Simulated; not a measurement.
# Na2S (Fm-3m): relaxation of cell and atoms with PBEsol

Aim: the relaxation of cell and atoms of Na2S with PBEsol.

Everything below comes from runs of the program. Logs are shortened: lines on timing, memory, paths and dates and some standing lists are left out, and cuts for length are marked.

### Step 1. Starting point

It takes space group Fm-3m (No. 225, cubic). The conventional cell has a = 6.547 Å, b = 6.547 Å, c = 6.547 Å, α = 90.00°, β = 90.00°, γ = 90.00°. S (site symmetry m-3m) has 8 Na at 2.83 Å as nearest neighbours. Na (site symmetry -43m) has 4 S at 2.83 Å as nearest neighbours.

### Step 2. Relaxation of cell and atoms, PBEsol, target pressure 30 GPa, at which the enthalpy is minimised

File input.yaml:

```yaml
crystal:
  lattice:
    - [0.0, 3.2735, 3.2735]
    - [3.2735, 0.0, 3.2735]
    - [3.2735, 3.2735, 0.0]
  atoms:
    - { symbol: S, position: [0.0, 0.0, 0.0] }
    - { symbol: Na, position: [0.75, 0.75, 0.75] }
    - { symbol: Na, position: [0.25, 0.25, 0.25] }
kpoints:
  mp_grid: { grid: [7, 7, 7] }
scf:
  occupations: { method: fermi_dirac, width: 0.05 }
hamiltonian:
  xc: pbesol
  pseudopotentials: { kind: all_electron, lapw: { basis_error: 0.002 } }
output:
  forces: true
  stress: true
relax:
  f_tol: 0.01
  max_steps: 60
  cell: { p_target: 30 }
```

Potentials or basis: all-electron LAPW, scalar-relativistic.

On the command line:

```bash
dft run input.yaml --threads 2 --pin off --max-ram 8192MiB --backend cpu --events-out ev --progress --plain --runs-dir out
```

Log:

```text
Warning: RAYON_NUM_THREADS=2 ignored (pool sized by the plan → 2); use --threads N
The last accepted step is kept in <dir> (removed where the run ends without a failure and the disk answers)
LAPW: plane waves up to 6.340 Å⁻¹, error target 2.0e-3 eV per atom; small_component_spin mean_spin; Na in spheres of 1.390 Å, 9 of its electrons in bands, Dirac shells []; S in spheres of 1.360 Å, 14 of its electrons in bands, Dirac shells [] (how accurate: hamiltonian.pseudopotentials.lapw.basis_error, Limitations)
Engine: dft, x86_64-unknown-linux-gnu
Pseudopotentials: kind: all_electron
Pseudopotential: S, LAPW, valence charge 14, lapw/all_electron/scalar/gaussian/S, Koelling and Harmon's equation, gaussian nucleus
Pseudopotential: Na, LAPW, valence charge 9, lapw/all_electron/scalar/gaussian/Na, Koelling and Harmon's equation, gaussian nucleus
Functional definition: PBEsol
  exchange = pbesol_x
  correlation = pbesol_c
Crystal: 3 atoms, lattice volume = 70.156 Å³
Basis set: ecut = 153.1470169516927 eV, 307 PW (Γ), exchange–correlation at level 2
Bands: 20, of which v1, the nominal top of the filled ones, is band 16 counted from 1 (15 counted from 0)
Symmetry: 48 space group operations
Space group: Fm-3m (ITA 225), of the structure as read, at distance tolerance 4.1e-5 Å
k-points: 20 of 343
Non-local potential: S, projectors of the file, none
Non-local potential: Na, projectors of the file, none
Initial density: superposition of atomic densities (chi_scale 0.1, normalization cell, long waves kept (reshape's long-wave potential 0.00 eV rms))
Initial wavefunctions: plane waves of lowest kinetic energy (no species holds an atomic orbital)
Functional: x = pbesol(κ = 0.804, μ = 0.12345679012345678), c = pbesol(β = 0.046)
iter 1 solved again at ethr=6.33e-3 eV; its pass at ethr=1.00e-1 eV (dr2=2.02e0 eV) is discarded
SCF iter   1: F=—  HF=-19668.573571 eV  |F-HF|=—  |Δ(HF+E_count)|=         —  Δρ=3.24e-2  dr2=2.03e0  ethr=6.33e-3  ⟨swp⟩=2.0  Hψ=2571  notcnv=0
preconditioner: auto → none  [insulator: Δε(μ)=3.490 eV  Ē_g=10.451 eV  σ=0.050 eV  W_gap=1.00  n_scr=14 (ndim 8)  ℏωp=12.5 eV  f_vac=0.002  D(μ)=0.00/eV (n_scr^D=0)  ε∞_Penn≈2.4]
iter 2 solved again at ethr=8.90e-5 eV; its pass at ethr=6.33e-3 eV (dr2=2.85e-2 eV) is discarded
SCF iter   2: F=—  HF=-19667.851079 eV  |F-HF|=—  |Δ(HF+E_count)|=   7.22e-1  Δρ=7.30e-3  dr2=2.85e-2  ethr=8.90e-5  ⟨swp⟩=2.0  Hψ=2056  notcnv=0
SCF iter   3: F=—  HF=-19667.794206 eV  |F-HF|=—  |Δ(HF+E_count)|=         —  Δρ=4.16e-3  dr2=2.86e-2  ethr=8.90e-5  ⟨swp⟩=3.0  Hψ=1260  notcnv=0
the basis was enlarged: its passes take 81.3 KiB over the memory plan, 2 of 2 planned eigensolver slots
SCF iter   4: F=—  HF=-19667.795470 eV  |F-HF|=—  |Δ(HF+E_count)|=   1.26e-3  Δρ=5.70e-4  dr2=3.95e-4  ethr=8.90e-5  ⟨swp⟩=2.0  Hψ=1200  notcnv=0
SCF iter   5: F=—  HF=-19667.795758 eV  |F-HF|=—  |Δ(HF+E_count)|=   2.88e-4  Δρ=9.16e-5  dr2=8.60e-6  ethr=1.24e-6  ⟨swp⟩=3.0  Hψ=1149  notcnv=0
SCF iter   6: F=—  HF=-19667.795769 eV  |F-HF|=—  |Δ(HF+E_count)|=   1.10e-5  Δρ=2.44e-5  dr2=7.27e-7  ethr=2.69e-8  ⟨swp⟩=3.0  Hψ=1174  notcnv=0
SCF iter   7: F=-19667.795770 eV  HF=-19667.795770 eV  |F-HF|=1.01e-9  |Δ(HF+E_count)|=   1.61e-6  Δρ=2.18e-6  dr2=6.82e-9  ethr=2.27e-9  ⟨swp⟩=3.0  Hψ=1195  notcnv=0
[... 58 lines left out ...]
iter 2 solved again at ethr=9.90e-10 eV; its pass at ethr=1.52e-8 eV (dr2=3.17e-7 eV) is discarded
SCF iter   2: F=—  HF=-19666.291734 eV  |F-HF|=—  |Δ(HF+E_count)|=   3.19e-6  Δρ=2.59e-5  dr2=3.17e-7  ethr=9.90e-10  ⟨swp⟩=2.0  Hψ=1940  notcnv=0
SCF iter   3: F=-19666.291734 eV  HF=-19666.291734 eV  |F-HF|=3.12e-9  |Δ(HF+E_count)|=   5.23e-8  Δρ=1.23e-5  dr2=6.95e-8  ethr=9.90e-10  ⟨swp⟩=2.0  Hψ=1120  notcnv=0
SCF 6 converged in 3 iterations: F = -19666.291734 eV  dr2 = 6.95e-8
relax step   6: F+E_penalty+E_count = -19666.29173444 eV  Δ(F+E_penalty+E_count) = +4.932e-2 eV  max|allowed force component| = 8.558e-17 eV/Å  Δτ_max = 0.0000 Å  P = +29.987 GPa  Ω = 45.406 Å³  (3 SCF iters, accepted)
iter 1 solved again at ethr=2.17e-10 eV; its pass at ethr=1.00e-1 eV (dr2=6.96e-8 eV) is discarded
SCF iter   1: F=—  HF=-19666.291736 eV  |F-HF|=—  |Δ(HF+E_count)|=         —  Δρ=1.23e-5  dr2=6.92e-8  ethr=2.17e-10  ⟨swp⟩=4.0  Hψ=1944  notcnv=0
preconditioner: auto → none  [insulator: Δε(μ)=3.810 eV  Ē_g=22.268 eV  σ=0.050 eV  W_gap=1.00  n_scr=14 (ndim 8)  ℏωp=24.6 eV  f_vac=0.080  D(μ)=0.00/eV (n_scr^D=0)  ε∞_Penn≈2.2]
SCF iter   2: F=-19666.291735 eV  HF=-19666.291735 eV  |F-HF|=2.44e-9  |Δ(HF+E_count)|=   5.52e-7  Δρ=6.11e-6  dr2=1.67e-8  ethr=2.16e-10  ⟨swp⟩=3.0  Hψ=1143  notcnv=0
SCF 7 converged in 2 iterations: F = -19666.291735 eV  dr2 = 1.67e-8
relax step   7: F+E_penalty+E_count = -19666.29173503 eV  Δ(F+E_penalty+E_count) = -5.834e-7 eV  max|allowed force component| = 5.089e-17 eV/Å  Δτ_max = 0.0000 Å  P = +29.987 GPa  Ω = 45.406 Å³  stress off target by 1.31e-2 GPa  SCF on the basis re-selected at this cell (its energy is not comparable with the rows above)  (2 SCF iters)
basis re-selected at this cell: Δ(F+E_penalty+E_count) = -5.834e-7 eV, ΔP = +0.000 GPa vs the last step (what re-selecting the basis moved, after the strain that the cell walked since its last selection, with what the two solves' SCF thresholds leave and, on support functions, any second-order correction that the steps lacked; it is no measure of the basis error at this ecutwfc). This SCF's stress stands 1.31e-2 GPa from its target on what of the cell is left free (relax.cell.stress_tol is 5.00e-2 GPa) and its largest allowed force component is 5.09e-17 eV/Å (relax.f_tol is 1.00e-2 eV/Å): within both
SCF converged after 2 iterations
Free energy (F): -19666.291735 eV
Harris-Foulkes:  -19666.291735 eV  (|F-HF|=2.44e-9)
Internal energy: -19666.291735 eV  (E = F + TS)
E sigma→0 (E₀):  -19666.291735 eV
Fermi energy:    7.479708 eV
--- Per-component energies (eV) ---
  E_band       = -1590.497213
  E_kinetic    = 19739.265702
  E_xc         = -1447.939834
  E_electrostatic = -37957.617603  (all electrons and nuclei)
  E_smearing   = -0.000000  (= −TS)
  E_closure    = 0.000000  (closes the sum)
  E_atoms      = -19657.450621  (free atoms, spherical and without spin; not in F)
  Σ components = -19666.291735   (vs F -19666.291735, Δ=0.00e0)
  Basis errors (estimates in eV, not in F): energy 1.0e-3 per atom: plane waves 1.0e-3 (5.9e-4 summed), levels above the bands 1.5e-55, relativity 1.4e-8, radial functions 4.5e-5, core shells 1.4e-12; eigenvalues (radial functions only) 8.7e-6; not estimated: angular momenta, meshes, grids; target (lapw.basis_error) 2.0e-3; muffin-tin radii Na 1.202 Å, S 1.176 Å
--- Forces (eV/Å), atoms counted from 1 ---
  atom   1  S     -0.00000000    -0.00000000     0.00000000
  atom   2  Na    -0.00000000    -0.00000000    -0.00000000
  atom   3  Na     0.00000000     0.00000000     0.00000000
  max |Σ_I F_I| component: 6.22e-31 eV/Å
--- Stress (GPa, compression-positive) ---
       29.986868       0.000000       0.000000
        0.000000      29.986868       0.000000
        0.000000       0.000000      29.986868
  P = ⅓ Tr σ = 29.9869 GPa (299.869 kbar)
--- Relaxed structure (6 steps of the walk, 6 accepted, 1 SCFs on fresh bases) ---
  F+E_penalty+E_count = -19666.29173503 eV   max|allowed force component| = 5.089e-17 eV/Å   (the final SCF, on the basis selected at the relaxed cell)
  cell:  # Å, volume = 45.4060 Å³
    - [1.5286121628491687e-34, 2.8315718935325727, 2.8315718935325727]
    - [2.8315718935325727, 1.3439043183781623e-33, 2.8315718935325727]
    - [2.8315718935325727, 2.8315718935325727, 2.483993866036599e-34]
  atoms:
    - { symbol: S, position: [1.2813752244633821e-34, -8.779131171193919e-35, -1.2609467633320407e-34] }
    - { symbol: Na, position: [0.75, 0.75, 0.75] }
    - { symbol: Na, position: [0.25, 0.25, 0.25] }
```

It took 6.7 s on 2 threads of Intel Xeon Platinum 8488C (Sapphire Rapids), shared host; peak memory 0.3 GiB.

Results:

* Free energy: -19666.2917 eV
* Relaxed volume: 15.14 Å³/atom
* Relaxed cell: a = 4.004 Å, b = 4.004 Å, c = 4.004 Å, α = 60.00°, β = 60.00°, γ = 60.00°
* Space group after relaxing (to 0.05 Å): Fm-3m (No. 225)
* Energy change on relaxing (the enthalpy is what falls): +501.3 meV/atom
* Ionic steps: 7
* Pressure after relaxing: 30.0 GPa
* Band gap on the k mesh: 3.81 eV

The path:
| step | energy change (eV) | largest force (eV/Å) | volume (Å³) |
| --- | --- | --- | --- |
| 1 | 0.0000 | 0.0000 | 70.16 |
| 2 | 0.1140 | 0.0000 | 60.39 |
| 3 | 0.6497 | 0.0000 | 51.57 |
| 4 | 1.8619 | 0.0000 | 43.66 |
| 5 | 1.4547 | 0.0000 | 45.67 |
| 6 | 1.5040 | 0.0000 | 45.41 |
| 7 | 1.5040 | 0.0000 | 45.41 |

Final structure:
```
S Na
1.0
     0.00000    2.83157    2.83157
     2.83157    0.00000    2.83157
     2.83157    2.83157    0.00000
S Na
1 2
Direct
  0.00000 0.00000 0.00000
  0.75000 0.75000 0.75000
  0.25000 0.25000 0.25000
```

Caveat: the volume moved by over 15 %; an odd mesh through Γ misses points on the zone boundary, where band edges often lie. As with any semilocal functional, this PBEsol gap is likely too small.
